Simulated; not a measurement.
GaIr (Pm-3m); total moment held at 0.5 μB.

```
Ga Ir
1.0
     3.00400    0.00000    0.00000
     0.00000    3.00400    0.00000
     0.00000    0.00000    3.00400
Ga Ir
1 1
Direct
  0.00000 0.00000 0.00000
  0.50000 0.50000 0.50000
```

The source of the geometry is a structure as deposited in COD; atoms and cell stay fixed.

Functional, mesh and filling: PBE, 11×11×11 k mesh, Fermi–Dirac smearing of 0.05 eV. PAW means the program on its default frozen-core files. Site moments are integrated in spheres about the atoms. Start moments (μB): Ir2 0.5.

The self-consistent cycle went as follows.

```
iteration  Harris–Foulkes energy less the last (meV)  density residual (eV)  M (μB)  ∫|m| (μB)
        1                                   -230.320                7.1e-01  0.5000     0.5002
        2                                   -106.604                3.5e-01  0.5000     0.5005
        3                                     -2.512                1.5e-02  0.5000     0.5016
        4                                      0.024                1.7e-03  0.5000     0.5020
        5                                      0.085                2.1e-04  0.5000     0.5021
        6                                      0.005                9.8e-06  0.5000     0.5022
        7                                      0.000                7.8e-08  0.5000     0.5022
        8                                      0.000                4.3e-09  0.5000     0.5022
        9                                      0.000                3.0e-11  0.5000     0.5022
```

Site moments (μB): Ga1 0.04, Ir2 0.37. Cell moment 0.50 μB.

The runs typed with the search for lower states off end where their start leads. Spin–orbit coupling is left out although heavy atoms are present. These are results for the start and cell typed. The real compound can order otherwise, in a larger cell, or not at all, since semilocal functionals at zero temperature often overstate magnetism.

The run behind this (2 atoms in its input) took 5.3 s on one thread of Arm Neoverse V2, with a peak memory of 0.32 GiB. The command was `dft run input.yaml --threads 1 --pin off --max-ram 3072MiB --backend cpu --events-out ev --progress --plain --runs-dir out`. The host was shared with other jobs. The program was a development build.
